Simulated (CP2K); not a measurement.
# Cu (Fm-3m) in CP2K: notebook

One crystal, Cu, is run at these levels: LDA; tasks: single point, equation of state.

All numbers are computed with CP2K 2026.2; they aren't measurements. Logs are shortened: lines on timing, memory, paths and dates and some standing lists are left out, and cuts for length are marked.

## (1) The crystal as given

The structure is cubic, space group Fm-3m (No. 225). Conventional cell: a = 3.615 Å, b = 3.615 Å, c = 3.615 Å, α = 90.00°, β = 90.00°, γ = 90.00°. Cu (site symmetry m-3m) is surrounded by 12 Cu at 2.56 Å.

## (2) Single point, LDA, 11.81 Å³/atom

cu_eos.inp reads:

```
&GLOBAL
  PROJECT cu_eos
  RUN_TYPE ENERGY_FORCE
  PRINT_LEVEL LOW
&END GLOBAL
&FORCE_EVAL
  METHOD QS
  STRESS_TENSOR ANALYTICAL
  &DFT
    BASIS_SET_FILE_NAME BASIS_MOLOPT_UZH
    POTENTIAL_FILE_NAME GTH_POTENTIALS
    &MGRID
      CUTOFF 450
      REL_CUTOFF 60
      NGRIDS 5
    &END MGRID
    &QS
      METHOD GPW
      EPS_DEFAULT 1.0E-10
    &END QS
    &KPOINTS
      SCHEME MONKHORST-PACK 13 13 13
      GAMMA_CENTERED T
      SYMMETRY T
      SYMMETRY_BACKEND SPGLIB
    &END KPOINTS
    &SCF
      SCF_GUESS ATOMIC
      EPS_SCF 1.0E-6
      MAX_SCF 100
      ADDED_MOS 11
      CHOLESKY OFF
      EPS_EIGVAL 1.0E-7
      &DIAGONALIZATION ON
        ALGORITHM STANDARD
      &END DIAGONALIZATION
      &MIXING ON
        METHOD BROYDEN_MIXING
        ALPHA 0.4
        BETA 1.5
        NBUFFER 8
      &END MIXING
      &SMEAR ON
        METHOD FERMI_DIRAC
        ELECTRONIC_TEMPERATURE [K] 116.045
      &END SMEAR
    &END SCF
    &XC
      &XC_FUNCTIONAL
        &LDA_X
        &END LDA_X
        &LDA_C_PW
        &END LDA_C_PW
      &END XC_FUNCTIONAL
    &END XC
    &PRINT
      &KPOINTS ON
      &END KPOINTS
      &MULLIKEN ON
      &END MULLIKEN
      &MO ON
        ENERGIES T
        OCCUPATION_NUMBERS T
        &EACH
          QS_SCF 0
        &END EACH
        ADD_LAST NUMERIC
      &END MO
    &END PRINT
  &END DFT
  &SUBSYS
    &CELL
      A 2.5561910140 0.0000000000 0.0000000000
      B 1.2780955070 2.2137263550 0.0000000000
      C 1.2780955070 0.7379087850 2.0871212231
      PERIODIC XYZ
    &END CELL
    &COORD
      SCALED
      Cu  0.0000000000 0.0000000000 0.0000000000
    &END COORD
    &KIND Cu
      BASIS_SET TZVP-MOLOPT-PBE-GTH-q11
      POTENTIAL GTH-PADE-q11
    &END KIND
    &PRINT
      &ATOMIC_COORDINATES ON
      &END ATOMIC_COORDINATES
      &CELL ON
      &END CELL
    &END PRINT
  &END SUBSYS
  &PRINT
    &FORCES ON
    &END FORCES
    &STRESS_TENSOR ON
    &END STRESS_TENSOR
  &END PRINT
&END FORCE_EVAL
```

Potentials or basis: GTH_POTENTIALS Cu GTH-PADE-q11; TZVP-MOLOPT-PBE-GTH basis.

Run with:

```
$ OMP_NUM_THREADS=1 cp2k.psmp -i cu_eos.inp -o cu_eos.out
```

cu_eos.out:

```text

 CP2K| version string:                                       CP2K version 2026.2
 CP2K| Input file name                                                cu_eos.inp

 GLOBAL| Force Environment number                                              1
 GLOBAL| Basis set file name                                    BASIS_MOLOPT_UZH
 GLOBAL| Potential file name                                      GTH_POTENTIALS
 GLOBAL| MM Potential file name                                     MM_POTENTIAL
 GLOBAL| Coordinate file name                                      __STD_INPUT__
 GLOBAL| Method name                                                        CP2K
 GLOBAL| Project name                                                     cu_eos
 GLOBAL| Run type                                                   ENERGY_FORCE
 GLOBAL| FFT library                                                       FFTW3
[... 6 lines left out ...]
 GLOBAL| Total number of message passing processes                             1
 GLOBAL| Number of threads for this process                                    1
 GLOBAL| CPU model name                          AMD EPYC 9R45 96-Core Processor

 CELL| Volume [angstrom^3]:                                            11.810408
 CELL| Vector a [angstrom]:       2.556     0.000     0.000   |a| =     2.556191
 CELL| Vector b [angstrom]:       1.278     2.214     0.000   |b| =     2.556191
 CELL| Vector c [angstrom]:       1.278     0.738     2.087   |c| =     2.556191
 CELL| Angle (b,c), alpha [degree]:                                    60.000000
 CELL| Angle (a,c), beta  [degree]:                                    60.000000
 CELL| Angle (a,b), gamma [degree]:                                    60.000000
 CELL| Numerically orthorhombic:                                              NO
 CELL| Periodicity                                                           XYZ

 CELL_REF| Volume [angstrom^3]:                                        11.810408
 CELL_REF| Vector a [angstrom     2.556     0.000     0.000   |a| =     2.556191
 CELL_REF| Vector b [angstrom     1.278     2.214     0.000   |b| =     2.556191
 CELL_REF| Vector c [angstrom     1.278     0.738     2.087   |c| =     2.556191
 CELL_REF| Angle (b,c), alpha [degree]:                                60.000000
 CELL_REF| Angle (a,c), beta  [degree]:                                60.000000
 CELL_REF| Angle (a,b), gamma [degree]:                                60.000000
 CELL_REF| Numerically orthorhombic:                                          NO
 CELL_REF| Periodicity                                                       XYZ
[... 9 lines left out ...]
 TOTAL NUMBERS AND MAXIMUM NUMBERS

  Total number of            - Atomic kinds:                                   1
                             - Atoms:                                          1
                             - Shell sets:                                     1
                             - Shells:                                        10
                             - Primitive Cartesian functions:                  6
                             - Cartesian basis functions:                     40
                             - Spherical basis functions:                     34

  Maximum angular momentum of the orbital basis functions:                     3

 MODULE QUICKSTEP: ATOMIC COORDINATES IN ANGSTROM

   Atom Kind Element         X             Y             Z       Z(eff)     Mass
      1    1 Cu   29      0.000000      0.000000      0.000000  11.0000  63.5460

 SCF PARAMETERS         Density guess:                                    ATOMIC
                        --------------------------------------------------------
                        max_scf:                                             100
[... 7 lines left out ...]
                        --------------------------------------------------------
                        level_shift [a.u.]:                             0.000000
                        added MOs                                        11    0
                        --------------------------------------------------------
                        Mixing method:                            BROYDEN_MIXING
                                                charge density mixing in g-space
                        --------------------------------------------------------
                        Smear method:                                FERMI_DIRAC
                        Electronic temperature [K]:                        116.0
                        Electronic temperature [a.u.]:                  3.67E-04
                        Accuracy threshold:                             1.00E-10
                        --------------------------------------------------------
                        No outer SCF

 *******************************************************************************
[... 44 lines left out ...]
     8 Broy./Diag. 0.40E+00   12.4     0.00006721       -48.0883812240  1.40E-03
     9 Broy./Diag. 0.40E+00   12.4     0.00001236       -48.0892820442 -9.01E-04
    10 Broy./Diag. 0.40E+00   12.4     0.00000789       -48.0893608248 -7.88E-05
    11 Broy./Diag. 0.40E+00   12.4     0.00000030       -48.0893183972  4.24E-05

  *** SCF run converged in    11 steps ***

  Electronic density on regular grids:        -10.9999999870        0.0000000130
  Core density on regular grids:               10.9999999987       -0.0000000013
  Total charge density on r-space grids:        0.0000000117
  Total charge density g-space grids:           0.0000000117

  Overlap energy of the core charge distribution:               0.00000001741095
  Self energy of the core charge distribution:                -64.40277321630049
  Core Hamiltonian energy:                                     21.56729304893784
  Hartree energy:                                               2.31904044644459
  Exchange-correlation energy:                                 -7.57287325152133
  Electronic entropic energy:                                  -0.00000544218247
  Fermi energy:                                                 0.22342664752359

  Total energy:                                               -48.08931839718201
  Total energy (extrapolated to T->0):                        -48.08931567609078

 MO| EIGENVALUES AND OCCUPATION NUMBERS FOR K POINT 1
 MO|
 MO|  Index      Eigenvalue [a.u.]        Eigenvalue [eV]             Occupation
 MO|      1               0.024927               0.678302               2.000000
 MO|      2               0.099848               2.717000               2.000000
 MO|      3               0.099848               2.717011               2.000000
 MO|      4               0.152463               4.148734               2.000000
 MO|      5               0.152463               4.148741               2.000000
 MO|      6               0.169158               4.603021               2.000000
[... 9 lines left out ...]
 MO|     16               1.953036              53.144816               0.000000
 MO|     17               2.146004              58.395730               0.000000
 MO| Sum:                                                              12.000000
 MO| E(Fermi):            0.223427 a.u.          6.079748 eV
 MO| Band gap:            0.201925 a.u.          5.494650 eV

 MO| EIGENVALUES AND OCCUPATION NUMBERS FOR K POINT 2
 MO|
 MO|  Index      Eigenvalue [a.u.]        Eigenvalue [eV]             Occupation
 MO|      1               0.027178               0.739562               2.000000
 MO|      2               0.097487               2.652756               2.000000
 MO|      3               0.103011               2.803067               2.000000
 MO|      4               0.124665               3.392305               2.000000
 MO|      5               0.152997               4.163273               2.000000
 MO|      6               0.184937               5.032385               2.000000
[... 270 lines left out ...]
 MO| EIGENVALUES AND OCCUPATION NUMBERS FOR K POINT 14
 MO|
 MO|  Index      Eigenvalue [a.u.]        Eigenvalue [eV]             Occupation
 MO|      1               0.023737               0.645917               2.000000
 MO|      2               0.098911               2.691513               2.000000
 MO|      3               0.103094               2.805342               2.000000
 MO|      4               0.119880               3.262091               2.000000
 MO|      5               0.146722               3.992517               2.000000
 MO|      6               0.175403               4.772971               2.000000
[... 9 lines left out ...]
 MO|     16               1.937630              52.725600               0.000000
 MO|     17               2.172566              59.118535               0.000000
 MO| Sum:                                                              12.000000
 MO| E(Fermi):            0.223427 a.u.          6.079748 eV
 MO| Band gap:            0.253985 a.u.          6.911291 eV

 [... the levels of further k-points ...]

 !-----------------------------------------------------------------------------!
                     Mulliken Population Analysis

 #  Atom  Element  Kind  Atomic population                           Net charge
       1     Cu       1         11.000000                              0.000000
 # Total charge                             11.000000                  0.000000

 !-----------------------------------------------------------------------------!

 ENERGY| Total FORCE_EVAL ( QS ) energy [hartree]            -48.089315425255734

 FORCES| Atomic forces [hartree/bohr]
 FORCES|   Atom     x               y               z               |f|
 FORCES|      1 -2.98715259E-15  1.93287331E-15 -1.22108305E-15   3.76166501E-15
 FORCES| Sum    -2.98715259E-15  1.93287331E-15 -1.22108305E-15
 FORCES| Total atomic force                                       3.76166501E-15

 STRESS| Analytical stress tensor [bar]
 STRESS|                        x                   y                   z
 STRESS|      x       -1.01141930453E+05   1.20571793026E-01  -3.12656829749E-01
 STRESS|      y        1.20571793026E-01  -1.01150183626E+05  -2.86853804690E+00
 STRESS|      z       -3.12656829749E-01  -2.86853804690E+00  -1.01146331953E+05
 STRESS| 1/3 Trace                                            -1.01146148677E+05
 STRESS| Determinant                                          -1.03478006043E+15

 STRESS| Eigenvectors and eigenvalues of the analytical stress tensor [bar]
 STRESS|                        1                   2                   3
 STRESS| Eigenvalues  -1.01151713007E+05  -1.01144840754E+05  -1.01141892271E+05
 STRESS|      x           0.004165693313      0.113542342055      0.993524425246
 STRESS|      y           0.882337189038     -0.467977382367      0.049782069406
 STRESS|      z           0.470599332597      0.876416171778     -0.102132081178
```

It took 2.8 min on 1 thread of AMD EPYC 9R45 (Zen 5), shared host; peak memory 0.43 GiB.

What came out:

* Free energy: -1308.5768 eV
* Pressure: -10.1 GPa
* Band gap on the k mesh: none (metal or under the smearing width)

Caveat: the basis of atomic orbitals isn't converged, which shifts pressures, moduli and gaps.

## (3) Single point, LDA, 11.57 Å³/atom (volume scaled by 0.98)

Edit cu_eos.inp of step 2 so:

```diff
@@ -11,2 +11,3 @@
     POTENTIAL_FILE_NAME GTH_POTENTIALS
+    WFN_RESTART_FILE_NAME previous-RESTART.kp
     &MGRID
@@ -27,3 +28,3 @@
     &SCF
-      SCF_GUESS ATOMIC
+      SCF_GUESS RESTART
       EPS_SCF 1.0E-6
@@ -72,5 +73,5 @@
     &CELL
-      A 2.5561910140 0.0000000000 0.0000000000
-      B 1.2780955070 2.2137263550 0.0000000000
-      C 1.2780955070 0.7379087850 2.0871212231
+      A 2.5390348527 0.0000000000 0.0000000000
+      B 1.2695174263 2.1988686835 0.0000000000
+      C 1.2695174263 0.7329562278 2.0731132760
       PERIODIC XYZ
```

Potentials or basis: GTH_POTENTIALS Cu GTH-PADE-q11; TZVP-MOLOPT-PBE-GTH basis.

Run with:

```
$ OMP_NUM_THREADS=1 cp2k.psmp -i cu_eos.inp -o cu_eos.out
```

Wall time 2.1 min (1 thread of AMD EPYC 9R45 (Zen 5), shared host); peak memory 0.43 GiB.

Results (log left out):

```
Free energy            : -1308.5897 eV
Pressure               : -7.3 GPa
Band gap on the k mesh : none (metal or under the smearing width)
```

Caveat: the basis of atomic orbitals isn't converged, which shifts pressures, moduli and gaps.

## (4) Single point, LDA, 12.05 Å³/atom (volume scaled by 1.02)

Edit cu_eos.inp of step 3 so:

```diff
@@ -73,5 +73,5 @@
     &CELL
-      A 2.5390348527 0.0000000000 0.0000000000
-      B 1.2695174263 2.1988686835 0.0000000000
-      C 1.2695174263 0.7329562278 2.0731132760
+      A 2.5731199247 0.0000000000 0.0000000000
+      B 1.2865599623 2.2283872217 0.0000000000
+      C 1.2865599623 0.7427957406 2.1009436208
       PERIODIC XYZ
```

Run with:

```
$ OMP_NUM_THREADS=1 cp2k.psmp -i cu_eos.inp -o cu_eos.out
```

It took 1.9 min on 1 thread of AMD EPYC 9R45 (Zen 5), shared host; peak memory 0.41 GiB.

It converged, with:

```
Free energy            : -1308.5600 eV
Pressure               : -12.6 GPa
Band gap on the k mesh : none (metal or under the smearing width)
```

Caveat: the basis of atomic orbitals isn't converged, which shifts pressures, moduli and gaps.

## (5) Single point, LDA, 11.34 Å³/atom (volume scaled by 0.96)

Edit cu_eos.inp of step 4 so:

```diff
@@ -73,5 +73,5 @@
     &CELL
-      A 2.5731199247 0.0000000000 0.0000000000
-      B 1.2865599623 2.2283872217 0.0000000000
-      C 1.2865599623 0.7427957406 2.1009436208
+      A 2.5216436572 0.0000000000 0.0000000000
+      B 1.2608218286 2.1838074664 0.0000000000
+      C 1.2608218286 0.7279358221 2.0589134244
       PERIODIC XYZ
```

Run with:

```
$ OMP_NUM_THREADS=1 cp2k.psmp -i cu_eos.inp -o cu_eos.out
```

Wall time 2.3 min (1 thread of AMD EPYC 9R45 (Zen 5), shared host); peak memory 0.43 GiB.

Results (log left out):

```yaml
Free_energy: -1308.5981 eV
Pressure: -4.1 GPa
Band_gap_on_the_k_mesh: none (metal or under the smearing width)
```

Caveat: the basis of atomic orbitals isn't converged, which shifts pressures, moduli and gaps.

## (6) Single point, LDA, 12.28 Å³/atom (volume scaled by 1.04)

Edit cu_eos.inp of step 5 so:

```diff
@@ -73,5 +73,5 @@
     &CELL
-      A 2.5216436572 0.0000000000 0.0000000000
-      B 1.2608218286 2.1838074664 0.0000000000
-      C 1.2608218286 0.7279358221 2.0589134244
+      A 2.5898289638 0.0000000000 0.0000000000
+      B 1.2949144819 2.2428576741 0.0000000000
+      C 1.2949144819 0.7476192247 2.1145864941
       PERIODIC XYZ
```

Potentials or basis: GTH_POTENTIALS Cu GTH-PADE-q11; TZVP-MOLOPT-PBE-GTH basis.

Run with:

```
$ OMP_NUM_THREADS=1 cp2k.psmp -i cu_eos.inp -o cu_eos.out
```

Wall time 1.9 min (1 thread of AMD EPYC 9R45 (Zen 5), shared host); peak memory 0.41 GiB.

The run converged. Its results:

| Item | Value |
| --- | --- |
| Free energy | -1308.5398 eV |
| Pressure | -14.8 GPa |
| Band gap on the k mesh | none (metal or under the smearing width) |

Caveat: the basis of atomic orbitals isn't converged, which shifts pressures, moduli and gaps.

## (7) Single point, LDA, 11.10 Å³/atom (volume scaled by 0.94)

Edit cu_eos.inp of step 6 so:

```diff
@@ -73,5 +73,5 @@
     &CELL
-      A 2.5898289638 0.0000000000 0.0000000000
-      B 1.2949144819 2.2428576741 0.0000000000
-      C 1.2949144819 0.7476192247 2.1145864941
+      A 2.5040092085 0.0000000000 0.0000000000
+      B 1.2520046043 2.1685355859 0.0000000000
+      C 1.2520046043 0.7228451953 2.0445149574
       PERIODIC XYZ
```

Run with:

```
$ OMP_NUM_THREADS=1 cp2k.psmp -i cu_eos.inp -o cu_eos.out
```

Run time: 2.5 min. Hardware: 1 thread of AMD EPYC 9R45 (Zen 5), shared host; peak memory 0.43 GiB.

It converged, with:

* Free energy: -1308.6015 eV
* Pressure: -0.5 GPa
* Band gap on the k mesh: none (metal or under the smearing width)

Caveat: the basis of atomic orbitals isn't converged, which shifts pressures, moduli and gaps.

## (8) Single point, LDA, 12.52 Å³/atom (volume scaled by 1.06)

Edit cu_eos.inp of step 7 so:

```diff
@@ -73,5 +73,5 @@
     &CELL
-      A 2.5040092085 0.0000000000 0.0000000000
-      B 1.2520046043 2.1685355859 0.0000000000
-      C 1.2520046043 0.7228451953 2.0445149574
+      A 2.6063251344 0.0000000000 0.0000000000
+      B 1.3031625672 2.2571437769 0.0000000000
+      C 1.3031625672 0.7523812590 2.1280555610
       PERIODIC XYZ
```

Run with:

```
$ OMP_NUM_THREADS=1 cp2k.psmp -i cu_eos.inp -o cu_eos.out
```

It took 2 min on 1 thread of AMD EPYC 9R45 (Zen 5), shared host; peak memory 0.41 GiB.

The run converged. Its results:

```
Free energy            : -1308.5166 eV
Pressure               : -16.7 GPa
Band gap on the k mesh : none (metal or under the smearing width)
```

Caveat: the basis of atomic orbitals isn't converged, which shifts pressures, moduli and gaps.

## (9) Equation of state, LDA

Potentials or basis: GTH_POTENTIALS Cu GTH-PADE-q11; TZVP-MOLOPT-PBE-GTH basis.

This step only gathers the single runs of the series.

What came out:

| Quantity | Value |
| --- | --- |
| Equilibrium volume | 11.08 Å³/atom (rough: see the caveat) |
| Bulk modulus | 185 GPa (rough) |

Energy against volume, from the lowest point:
| volume (Å³/atom) | energy (meV/atom) |
| --- | --- |
| 11.102 | 0.00 |
| 11.338 | 3.38 |
| 11.574 | 11.84 |
| 11.810 | 24.71 |
| 12.047 | 41.49 |
| 12.283 | 61.69 |
| 12.519 | 84.91 |

Caveat: the minimum lies near or beyond the end of the volumes run; the basis of atomic orbitals isn't converged, which shifts pressures, moduli and gaps.
